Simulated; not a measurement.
Runs of the program on Sn. Symmetry: I4_1/amd, No. 141, tetragonal system. The conventional cell has a = 5.880 Å, b = 5.880 Å, c = 3.199 Å, α = 90.00°, β = 90.00°, γ = 90.00°. Around Sn (site symmetry -4m2) lie 6 Sn at 3.05 to 3.20 Å.

```csv
task,level,cell,cutoff (eV),basis error allowed,gap on the mesh (eV),pressure (GPa)
band structure,PBEsol,as given,208,0.001 eV/atom,-,-1.4
band structure,PBE,as given,208,0.001 eV/atom,-,(a)
single point,PBEsol,"atoms moved at random, drawn with an rms of 0.05 Å",215,0.001 eV/atom,none,-1.4
band structure,r2SCAN,as given,208,0.001 eV/atom,-,-0.1
single point,PBEsol,as given,208,0.001 eV/atom,none,-1.4
band structure,LDA,as given,208,0.001 eV/atom,-,-2.8
```

Alike in all rows: potentials or basis all-electron LAPW, scalar-relativistic; no spin polarisation; k mesh 9 × 9 × 9; smearing fermi-dirac 0.05 eV.

Task: Estimate the missing entries.

Result: (a) 1.4.

Caveats: spin-orbit coupling is left out, which moves the levels of the heavy elements (some runs).

A k mesh can miss the band edges, and the runs leave out spin-orbit coupling on Sn.

A gap of «none» marks a metal or a gap under the smearing width.

Wall time of the runs with 2 atoms in the input: PBE band structure, 21 s; LDA band structure, 21 s; PBEsol band structure, 26 s; r2SCAN band structure, 26 s; PBEsol single point (2 runs), 16 to 74 s each. They ran on one thread of Arm Neoverse V1 or Arm Neoverse V2. This isn't a like-for-like benchmark. The hosts were shared with other jobs. The program was a development build.
